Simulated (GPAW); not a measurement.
# GaAs (F-43m) in GPAW: further runs

One crystal, GaAs, is run at these levels: BLYP+D3, LDA, vdW-DF2, BP86; tasks: equation of state, band structure.

Program: GPAW 26.7.0. These are calculated values, not measurements. Logs are shortened: lines on timing, memory, paths and dates and some standing lists are left out, and cuts for length are marked. The log counts tension as positive stress, the text compression.

**Measured values to compare with.**

“Evidence of valence band perturbations in GaAsN/GaAs(001): A combined variable-angle spectroscopic ellipsometry and modulated photoreflectance investigation”, 2008, arxiv:0805.2212 reports, for a bulk crystal of GaAs at 300 K: band gap 1.418 ± 0.005 eV (direct).

The results are compared with them further down.

### 1 The structure

It takes space group F-43m (No. 216, cubic). The conventional cell has a = 5.654 Å, b = 5.654 Å, c = 5.654 Å, α = 90.00°, β = 90.00°, γ = 90.00°. Around As (site symmetry -43m) lie 4 Ga at 2.45 Å. Ga (site symmetry -43m) is surrounded by 4 As at 2.45 Å.

### 2 Equation of state, BLYP+D3

The input, run.py:

```python
from ase.calculators.mixing import SumCalculator
from ase.eos import EquationOfState
from ase.io import Trajectory, read
from ase.units import GPa
from dftd3.ase import DFTD3
from gpaw import GPAW, PW, setup_paths

setup_paths.insert(0, '.')

atoms = read('POSCAR')

traj = Trajectory('eos.traj', 'w')
volumes, energies = [], []
for x in [0.94, 0.96, 0.98, 1.0, 1.02, 1.04, 1.06]:
    a = atoms.copy()
    a.set_cell(atoms.cell * x**(1 / 3), scale_atoms=True)
    calc = GPAW(mode=PW(600),
                xc='BLYP',
                kpts={'size': (8, 8, 8), 'gamma': True},
                occupations={'name': 'fermi-dirac', 'width': 0.05},
                nbands=11,
                convergence={'density': 1e-05, 'energy': 1e-05},
                eigensolver='davidson',
                maxiter=150,
                txt=f'eos-{x:.2f}.txt')
    a.calc = SumCalculator([calc, DFTD3(method='blyp', damping='d3zero')])
    energies.append(a.get_potential_energy())
    volumes.append(a.get_volume())
    p = -a.get_stress()[:3].mean() / GPa
    calc.write(f'eos-{x:.2f}.gpw')
    traj.write(a)
    print(f'{x:.2f} {volumes[-1]:10.4f} A^3 {energies[-1]:14.6f} eV {p:9.3f} GPa', flush=True)

v0, e0, B = EquationOfState(volumes, energies, eos='birchmurnaghan').fit()
print(f'V0 = {v0:.4f} A^3, E0 = {e0:.6f} eV, B0 = {B / GPa:.2f} GPa')
```

The input, POSCAR:

```
GaAs
1.0
    0.0000000000      2.8268500000      2.8268500000
    2.8268500000      0.0000000000      2.8268500000
    2.8268500000      2.8268500000      0.0000000000
As Ga
1 1
Direct
    0.7500000000      0.7500000000      0.7500000000
    0.0000000000      0.0000000000      0.0000000000
```

Potentials or basis: PAW data sets generated in the run's folder for this functional, pw.

On the command line:

```console
> gpaw-setup -f BLYP As Ga
> OMP_NUM_THREADS=1 python run.py
```

Log:

```text
__  _  _
 | _ |_)|_||  |
 |__||  | ||/\| - 26.7.0

Input parameters:
  mode=PW(ecut=600.0),
  convergence={'density': 1e-05, 'energy': 1e-05},
  eigensolver=Davidson(niter=2),
  kpts=MonkhorstPack(size=(8, 8, 8), gamma=True),
  maxiter=150,
  nbands=11,
  occupations=Occupations(name='fermi-dirac', width=0.05),
  xc=XC(name='BLYP')

Diagonalizing LCAO Hamiltonian
Converting LCAO to pw mode

                    As

       Ga

Atoms  # Å, Bohr magnetons
|   | symbol |        x |        y |        z |    initial magnetic moments |
|---|--------|----------|----------|----------|-----------------------------|
| 0 |     As | 4.153714 | 4.153714 | 4.153714 | ( 0.0000,  0.0000,  0.0000) |
| 1 |     Ga | 0.000000 | 0.000000 | 0.000000 | ( 0.0000,  0.0000,  0.0000) |

Unit cell  # Å
| periodic |        x |        y |        z |  lengths |    angles |
|----------|----------|----------|----------|----------|-----------|
|      yes | 0.000000 | 2.769143 | 2.769143 | 3.916160 | 60.000000 |
|      yes | 2.769143 | 0.000000 | 2.769143 | 3.916160 | 60.000000 |
|      yes | 2.769143 | 2.769143 | 0.000000 | 3.916160 | 60.000000 |

Number of symmetries: 24
Symmetry operations  # r_c * U_cc + t_c -> r_c
|    | kind |            matrix            |
|----|------|------------------------------|
|  0 |  E   |  1, 0, 0,  0, 1, 0,  0, 0, 1 |
|  1 |  σ   |  1, 0, 0,  0, 0, 1,  0, 1, 0 |
|  2 |  σ   |  1, 0,-1,  0, 1,-1,  0, 0,-1 |
|  3 |  C3  |  1, 0,-1,  0, 0,-1,  0, 1,-1 |
|  4 |  C3  |  1,-1, 0,  0,-1, 1,  0,-1, 0 |
|  5 |  σ   |  1,-1, 0,  0,-1, 0,  0,-1, 1 |
|  6 |  σ   |  0, 1, 0,  1, 0, 0,  0, 0, 1 |
|  7 |  C3  |  0, 1, 0,  0, 0, 1,  1, 0, 0 |
|  8 |  C2  |  0, 1,-1,  1, 0,-1,  0, 0,-1 |
|  9 |  S4  |  0, 1,-1,  0, 0,-1,  1, 0,-1 |
| 10 |  C3  |  0, 0, 1,  1, 0, 0,  0, 1, 0 |
| 11 |  σ   |  0, 0, 1,  0, 1, 0,  1, 0, 0 |
| 12 |  S4  |  0, 0,-1,  1, 0,-1,  0, 1,-1 |
| 13 |  C3  |  0, 0,-1,  0, 1,-1,  1, 0,-1 |
| 14 |  S4  |  0,-1, 1,  1,-1, 0,  0,-1, 0 |
| 15 |  C2  |  0,-1, 1,  0,-1, 0,  1,-1, 0 |
| 16 |  C3  |  0,-1, 0,  1,-1, 0,  0,-1, 1 |
| 17 |  S4  |  0,-1, 0,  0,-1, 1,  1,-1, 0 |
| 18 |  S4  | -1, 1, 0, -1, 0, 1, -1, 0, 0 |
| 19 |  C3  | -1, 1, 0, -1, 0, 0, -1, 0, 1 |
| 20 |  C3  | -1, 0, 1, -1, 1, 0, -1, 0, 0 |
| 21 |  S4  | -1, 0, 1, -1, 0, 0, -1, 1, 0 |
| 22 |  σ   | -1, 0, 0, -1, 1, 0, -1, 0, 1 |
| 23 |  C2  | -1, 0, 0, -1, 0, 1, -1, 1, 0 |

BZ-sampling:
  Number of BZ points: 512
  Number of IBZ points: 29

  Monkhorst-Pack size: [8, 8, 8]
  Monkhorst-Pack shift: [0.0625, 0.0625, 0.0625]

K-points  # in reciprocal-cell coordinates
|     |                                coordinates |     weight |
|-----|--------------------------------------------|------------|
|   0 | (  0.00000000,   0.00000000,   0.00000000) | 0.00195312 |
|   1 | (  0.12500000,   0.12500000,   0.00000000) | 0.01171875 |
|   2 | (  0.12500000,   0.12500000,   0.12500000) | 0.01562500 |
|   3 | (  0.25000000,   0.12500000,   0.12500000) | 0.02343750 |
|   4 | (  0.25000000,   0.25000000,   0.00000000) | 0.01171875 |
|   5 | (  0.25000000,   0.25000000,   0.12500000) | 0.04687500 |
|   6 | (  0.25000000,   0.25000000,   0.25000000) | 0.01562500 |
|   7 | (  0.37500000,   0.25000000,  -0.37500000) | 0.04687500 |
|   8 | (  0.37500000,   0.25000000,   0.12500000) | 0.04687500 |
|   9 | (  0.37500000,   0.25000000,   0.25000000) | 0.04687500 |
| ... |                                            |            |
|  28 | (  0.50000000,   0.50000000,   0.50000000) | 0.00781250 |

Plane wave coefficients: 1428
Cutoff: 600.0 eV

Spin-components: 1 (collinear spins)
Bands:           11
Projectors:      10
Spin-degeneracy: 2
Datatype:        complex128

Parallelization:
  kpt:    1
  domain: 1
  band:   1

Density:
  Valence electrons: 8.0
  Components: 1
  Grid points: [24 24 24]
  Charge: 0.0  # |e|

Potential:
  Grid points: [24 24 24]

species:
  As:
    name:    Arsenic
    Z:       33.0
    valence: 5
    core:    28
    charge:  0.0  # [|e|]
    compensation charges:
      type: gauss
      rc: 0.33  # [Å]
      lmax: 2
    cutoffs:
      filter: 1.87  # [Å]
      core: 2.96  # [Å]
    projectors
    | kind |    occ | energy [eV] | rcut [Å] |
    |------|--------|-------------|----------|
    |   4s |  2.000 |     -14.406 |    1.058 |
    |   4p |  3.000 |      -5.067 |    1.058 |
    |    s |        |      12.806 |    1.058 |
    |    p |        |      22.145 |    1.058 |
    |    d |        |       0.000 |    1.058 |

    Using partial waves for As as LCAO basis

  Ga:
    name:    Gallium
    Z:       31.0
    valence: 3
    core:    28
    charge:  0.0  # [|e|]
    compensation charges:
      type: gauss
      rc: 0.37  # [Å]
      lmax: 2
    cutoffs:
      filter: 2.06  # [Å]
      core: 4.17  # [Å]
    projectors
    | kind |    occ | energy [eV] | rcut [Å] |
    |------|--------|-------------|----------|
    |   4s |  2.000 |      -8.903 |    1.164 |
    |   4p |  1.000 |      -2.515 |    1.164 |
    |    s |        |      18.309 |    1.164 |
    |    p |        |      24.697 |    1.164 |
    |    d |        |       0.000 |    1.164 |

    Using partial waves for Ga as LCAO basis

Reference energy: -114409.509573  # eV

eigensolver:
  Davidson
  Converge bands: occupied
  niter=2

density mixing:
  MSR1-Mixer
  Pratt-step length: 0.05
  Maximum mixing coefficient: 0.75
  Old densities: 10
  SVD Regularization: 0.005
  Good broyden scale: 1.0
  Trust region scale: 1.0
  Backstep threshold: 4.0
  History deletion threshold: 6.0
  Fourier metric: weight=20.0, sigma=0.015

occupation numbers:
  Fermi-Dirac:
    width: 0.0500  # eV

poisson solver:
  ecut: 4800.0  # eV

xc functional:
  name: BLYP with 2 nearest neighbor stencil

convergence criteria:
- Maximum integral of absolute [dens]ity change: 1e-05 electrons / valence electron
- Maximum [total energy] change in last 3 cyles: 1e-05 eV / valence electron
- Maximum integral of absolute [eigenst]ate change: 4e-08 eV^2 / valence electron
maximum number of iterations: 150

SCF iterations
|iter     | |      energy | eigst |  dens |
|---------|-|-------------|-------|-------|
|iter:   1| |   -6.823571 | -0.51 |       |
|iter:   2| |   -6.797353 | -2.74 | -0.86 |
|iter:   3| |   -6.668121 | -2.02 | -0.89 |
|iter:   4| |   -6.668283 | -3.73 | -1.52 |
|iter:   5| |   -6.668497 | -4.64 | -1.95 |
|iter:   6| |   -6.668488 | -5.53 | -2.74 |
|iter:   7| |   -6.668489c| -7.29 | -3.67 |
|iter:   8| |   -6.668489c| -8.50c| -4.06 |
|iter:   9| |   -6.668489c| -9.92c| -5.17c|

Converged in 9 steps
Energy contributions relative to reference atoms: (reference = -114409.509573)

Energy contributions:
  Kinetic:          42.554682
  Coulomb:         -37.329810
  Zero:              0.037895
  External:          0.000000
  Xc:              -11.931255
  Entropy:          -0.000001
  Spinorbit:         0.000000
  ----------------------------
  Free energy:      -6.668489
  Extrapolated:     -6.668489

dipole moment: (-10.734795, -10.734795, -10.734795)  # |e|*Ang

Fermi level: 6.488
Eigenvalues  # (at kpt = [0.000, 0.000, 0.000])
| band index |      eig [eV] | occ [0-2] |
|------------|---------------|-----------|
|          0 |        -7.182 |     2.000 |
|          1 |         5.995 |     2.000 |
|          2 |         5.995 |     2.000 |
|          3 |         5.995 |     2.000 |
|          4 |         6.924 |     0.000 |
|          5 |         9.833 |     0.000 |
|          6 |         9.833 |     0.000 |
|          7 |         9.833 |     0.000 |
|          8 |        14.087 |     0.000 |
|          9 |        16.384 |     0.000 |
|         10 |        17.067 |     0.000 |

Gap: 0.929 eV
Transition (v -> c):
  (s=0, k=0, n=3, [0.00, 0.00, 0.00]) -> (s=0, k=0, n=4, [0.00, 0.00, 0.00])
No difference between direct/indirect transitions

Stress tensor  # eV/Ang^3
|         x |         y |         z |
|-----------|-----------|-----------|
| -0.086378 | -0.000000 | -0.000000 |
| -0.000000 | -0.086378 |  0.000000 |
| -0.000000 |  0.000000 | -0.086378 |

# Writing to eos-0.94.gpw (mode='')
```

stdout:

```text
0.94    42.4684 A^3      -7.606678 eV    10.523 GPa
0.96    43.3720 A^3      -7.659934 eV     8.392 GPa
0.98    44.2756 A^3      -7.701788 eV     6.476 GPa
1.00    45.1792 A^3      -7.733390 eV     4.755 GPa
1.02    46.0828 A^3      -7.755741 eV     3.212 GPa
1.04    46.9863 A^3      -7.769841 eV     1.843 GPa
1.06    47.8899 A^3      -7.776685 eV     0.628 GPa
<dir> UserWarning: The minimum volume of your fit is not in your volumes.  You may not have a minimum in your dataset!
  warnings.warn(
V0 = 48.3625 A^3, E0 = -7.777534 eV, B0 = 59.17 GPa
```

Run time: 25 s. Hardware: 1 thread of AMD EPYC 9R45 (Zen 5), shared host; peak memory 0.25 GiB.

What came out:

```
Equilibrium volume : 24.19 Å³/atom (rough: see the caveat)
Bulk modulus       : 59 GPa (rough)
```

Energy against volume, from the lowest point:
```csv
volume (Å³/atom),energy (meV/atom)
21.234,85.14
21.686,58.51
22.138,37.58
22.590,21.77
23.041,10.57
23.493,3.46
23.945,0.00
```

Caveat: the minimum lies near or beyond the end of the volumes run.

### 3 Equation of state, LDA

The input, run.py:

```python
import spglib
from ase import Atoms
from ase.eos import EquationOfState
from ase.io import Trajectory, read
from ase.units import GPa
from gpaw import GPAW, PW

atoms = read('GaAs.cif')
cell, positions, numbers = spglib.find_primitive(
    (atoms.cell[:], atoms.get_scaled_positions(), atoms.numbers), symprec=1e-4)
atoms = Atoms(numbers, cell=cell, scaled_positions=positions, pbc=True)

traj = Trajectory('eos.traj', 'w')
volumes, energies = [], []
for x in [0.94, 0.96, 0.98, 1.0, 1.02, 1.04, 1.06]:
    a = atoms.copy()
    a.set_cell(atoms.cell * x**(1 / 3), scale_atoms=True)
    calc = GPAW(mode=PW(800),
                xc='LDA',
                kpts={'size': (8, 8, 8), 'gamma': True},
                occupations={'name': 'fermi-dirac', 'width': 0.05},
                setups='hgh',
                nbands=-7,
                convergence={'density': 1e-05, 'energy': 1e-05},
                maxiter=150,
                txt=f'eos-{x:.2f}.txt')
    a.calc = calc
    energies.append(a.get_potential_energy(force_consistent=True))
    volumes.append(a.get_volume())
    p = -a.get_stress()[:3].mean() / GPa
    calc.write(f'eos-{x:.2f}.gpw')
    traj.write(a)
    print(f'{x:.2f} {volumes[-1]:10.4f} A^3 {energies[-1]:14.6f} eV {p:9.3f} GPa', flush=True)

v0, e0, B = EquationOfState(volumes, energies, eos='birchmurnaghan').fit()
print(f'V0 = {v0:.4f} A^3, E0 = {e0:.6f} eV, B0 = {B / GPa:.2f} GPa')
```

The input, GaAs.cif:

```cif
data_GaAs
_cell_length_a 5.65370000
_cell_length_b 5.65370000
_cell_length_c 5.65370000
_cell_angle_alpha 90.00000000
_cell_angle_beta 90.00000000
_cell_angle_gamma 90.00000000
_space_group_name_H-M_alt 'F-43m'
_space_group_name_Hall 'F -4 2 3'
_space_group_IT_number 216
loop_
_space_group_symop_operation_xyz
'x,y,z'
'y,-x,-z'
'-x,-y,z'
'-y,x,-z'
'x,-y,-z'
'y,x,z'
'-x,y,-z'
'-y,-x,z'
'z,x,y'
'-z,y,-x'
'z,-x,-y'
'-z,-y,x'
'-z,x,-y'
'z,y,x'
'-z,-x,y'
'z,-y,-x'
'y,z,x'
'-x,-z,y'
'-y,z,-x'
'x,-z,-y'
'-y,-z,x'
'x,z,y'
'y,-z,-x'
'-x,z,-y'
'x,y+1/2,z+1/2'
'y,-x+1/2,-z+1/2'
'-x,-y+1/2,z+1/2'
'-y,x+1/2,-z+1/2'
'x,-y+1/2,-z+1/2'
'y,x+1/2,z+1/2'
'-x,y+1/2,-z+1/2'
'-y,-x+1/2,z+1/2'
'z,x+1/2,y+1/2'
'-z,y+1/2,-x+1/2'
'z,-x+1/2,-y+1/2'
'-z,-y+1/2,x+1/2'
'-z,x+1/2,-y+1/2'
'z,y+1/2,x+1/2'
'-z,-x+1/2,y+1/2'
'z,-y+1/2,-x+1/2'
'y,z+1/2,x+1/2'
'-x,-z+1/2,y+1/2'
'-y,z+1/2,-x+1/2'
'x,-z+1/2,-y+1/2'
'-y,-z+1/2,x+1/2'
'x,z+1/2,y+1/2'
'y,-z+1/2,-x+1/2'
'-x,z+1/2,-y+1/2'
'x+1/2,y,z+1/2'
'y+1/2,-x,-z+1/2'
'-x+1/2,-y,z+1/2'
'-y+1/2,x,-z+1/2'
'x+1/2,-y,-z+1/2'
'y+1/2,x,z+1/2'
'-x+1/2,y,-z+1/2'
'-y+1/2,-x,z+1/2'
'z+1/2,x,y+1/2'
'-z+1/2,y,-x+1/2'
'z+1/2,-x,-y+1/2'
'-z+1/2,-y,x+1/2'
'-z+1/2,x,-y+1/2'
'z+1/2,y,x+1/2'
'-z+1/2,-x,y+1/2'
'z+1/2,-y,-x+1/2'
'y+1/2,z,x+1/2'
'-x+1/2,-z,y+1/2'
'-y+1/2,z,-x+1/2'
'x+1/2,-z,-y+1/2'
'-y+1/2,-z,x+1/2'
'x+1/2,z,y+1/2'
'y+1/2,-z,-x+1/2'
'-x+1/2,z,-y+1/2'
'x+1/2,y+1/2,z'
'y+1/2,-x+1/2,-z'
'-x+1/2,-y+1/2,z'
'-y+1/2,x+1/2,-z'
'x+1/2,-y+1/2,-z'
'y+1/2,x+1/2,z'
'-x+1/2,y+1/2,-z'
'-y+1/2,-x+1/2,z'
'z+1/2,x+1/2,y'
'-z+1/2,y+1/2,-x'
'z+1/2,-x+1/2,-y'
'-z+1/2,-y+1/2,x'
'-z+1/2,x+1/2,-y'
'z+1/2,y+1/2,x'
'-z+1/2,-x+1/2,y'
'z+1/2,-y+1/2,-x'
'y+1/2,z+1/2,x'
'-x+1/2,-z+1/2,y'
'-y+1/2,z+1/2,-x'
'x+1/2,-z+1/2,-y'
'-y+1/2,-z+1/2,x'
'x+1/2,z+1/2,y'
'y+1/2,-z+1/2,-x'
'-x+1/2,z+1/2,-y'
loop_
_atom_site_label
_atom_site_type_symbol
_atom_site_symmetry_multiplicity
_atom_site_Wyckoff_symbol
_atom_site_fract_x
_atom_site_fract_y
_atom_site_fract_z
_atom_site_occupancy
As1 As 4 c 0.2500000000 0.2500000000 0.2500000000 1
Ga1 Ga 4 a 0.0000000000 0.0000000000 0.0000000000 1
```

Potentials or basis: HGH pseudopotentials, pw.

On the command line:

```console
> OMP_NUM_THREADS=1 python run.py
```

Wall time 40 s (1 thread of AMD EPYC 9R45 (Zen 5), shared host); peak memory 0.23 GiB.

Results (log left out):

```
Equilibrium volume : 21.10 Å³/atom (rough: see the caveat)
Bulk modulus       : 78 GPa (rough)
```

Energy against volume, from the lowest point:
```csv
volume (Å³/atom),energy (meV/atom)
21.234,0.00
21.686,3.57
22.138,11.08
22.590,22.12
23.041,36.25
23.493,53.12
23.945,72.33
```

Caveat: the minimum lies near or beyond the end of the volumes run; HGH potentials are hard and often keep d shells in the core, so these values are rough.

### 4 Band structure, vdW-DF2, spin-orbit coupling, no magnetisation

The input, run.py:

```python
import numpy as np
from ase import Atoms
from ase.dft.bandgap import bandgap
from ase.io import write
from gpaw import GPAW, PW
from gpaw.spinorbit import soc_eigenstates

atoms = Atoms(['As', 'Ga'],
              cell=[[0.0, 2.82685, 2.82685],
                    [2.82685, 0.0, 2.82685],
                    [2.82685, 2.82685, 0.0]],
              scaled_positions=[[0.75, 0.75, 0.75],
                                [0.0, 0.0, 0.0]],
              pbc=True)

calc = GPAW(mode=PW(600),
            xc={'name': 'vdW-DF2', 'backend': 'libvdwxc'},
            kpts={'size': (8, 8, 8), 'gamma': True},
            occupations={'name': 'fermi-dirac', 'width': 0.05},
            nbands=11,
            convergence={'density': 1e-05, 'energy': 1e-05},
            maxiter=150,
            txt='gpaw.txt')
atoms.calc = calc
energy = atoms.get_potential_energy()
forces = atoms.get_forces()
calc.write('gs.gpw')
write('result.traj', atoms)
print(f'Energy: {energy:.6f} eV')
print('Forces (eV/A):')
print(forces.round(4))
print('Fermi level:', round(calc.get_fermi_level(), 4), 'eV')
print(f'Gap: {bandgap(calc)[0]:.4f} eV, direct: {bandgap(calc, direct=True)[0]:.4f} eV')

path = atoms.cell.bandpath('GXWKGLUWLK,UX', npoints=60, eps=1e-4)
bs_calc = calc.fixed_density(kpts=path, symmetry='off', nbands=21,
                             convergence={'bands': 'CBM+6.0', 'eigenstates': 1e-6}, txt='bands.txt')
bs = bs_calc.band_structure()
bs.write('bs.json')
print(f'Gap on the path: {bandgap(bs_calc)[0]:.4f} eV')

soc = soc_eigenstates(bs_calc, theta=90, phi=0)
np.savetxt('soc_bands.dat', soc.eigenvalues(), fmt='%.4f')
mesh = soc_eigenstates('gs.gpw', theta=90, phi=0)
np.savetxt('soc_mesh.dat', mesh.eigenvalues(), fmt='%.4f')
print('Fermi level with spin-orbit coupling:', round(mesh.fermi_level, 4), 'eV')
```

Potentials or basis: GPAW PAW data sets (gpaw-data 1.2.1), pw.

On the command line:

```console
> OMP_NUM_THREADS=1 python run.py
```

Run time: 13 s. Hardware: 1 thread of AMD EPYC 9R45 (Zen 5), shared host; peak memory 0.26 GiB.

Results (log left out):

```yaml
Free_energy: -141.1499 eV
Band_gap_on_the_k_mesh: 0.26 eV, direct
Band_gap_along_the_path: 0.26 eV, direct
```

Levels at the corners of the path, in eV from the valence-band top:
| point | band 4 | band 5 | band 6 | band 7 | band 8 | band 9 | band 10 | band 11 | band 12 | band 13 |
| --- | --- | --- | --- | --- | --- | --- | --- | --- | --- | --- |
| Γ | -0.36 | 0.00 | 0.00 | 0.00 | 0.00 | 0.26 | 0.26 | 3.56 | 3.56 | 3.77 |
| X | -6.94 | -2.79 | -2.79 | -2.70 | -2.70 | 1.46 | 1.46 | 1.60 | 1.60 | 9.96 |
| W | -6.73 | -3.67 | -3.53 | -3.40 | -3.36 | 4.37 | 4.56 | 4.71 | 4.74 | 5.30 |
| K | -6.73 | -3.94 | -3.87 | -2.33 | -2.33 | 1.92 | 1.93 | 4.54 | 4.61 | 7.83 |
| Γ | -0.36 | 0.00 | 0.00 | 0.00 | 0.00 | 0.26 | 0.26 | 3.56 | 3.56 | 3.77 |
| L | -6.72 | -1.35 | -1.35 | -1.13 | -1.13 | 0.86 | 0.86 | 4.59 | 4.59 | 4.68 |
| U | -6.73 | -3.94 | -3.87 | -2.33 | -2.33 | 1.92 | 1.93 | 4.54 | 4.61 | 7.83 |
| W | -6.73 | -3.67 | -3.53 | -3.40 | -3.36 | 4.37 | 4.56 | 4.71 | 4.74 | 5.30 |
| L | -6.72 | -1.35 | -1.35 | -1.13 | -1.13 | 0.86 | 0.86 | 4.59 | 4.59 | 4.68 |
| K | -6.73 | -3.94 | -3.87 | -2.33 | -2.33 | 1.92 | 1.93 | 4.54 | 4.61 | 7.83 |
| U | -6.73 | -3.94 | -3.87 | -2.33 | -2.33 | 1.92 | 1.93 | 4.54 | 4.61 | 7.83 |
| X | -6.94 | -2.79 | -2.79 | -2.70 | -2.70 | 1.46 | 1.46 | 1.60 | 1.60 | 9.96 |

Caveat: spin-orbit coupling was added after a scalar SCF, so levels and gaps hold it while energy, forces, pressure and moments don't; this program's spin-orbit splittings come out too wide for heavy elements; the PAW data sets were made with another functional, which shifts forces and pressure a little.

(Continued in part 2 of 2.)
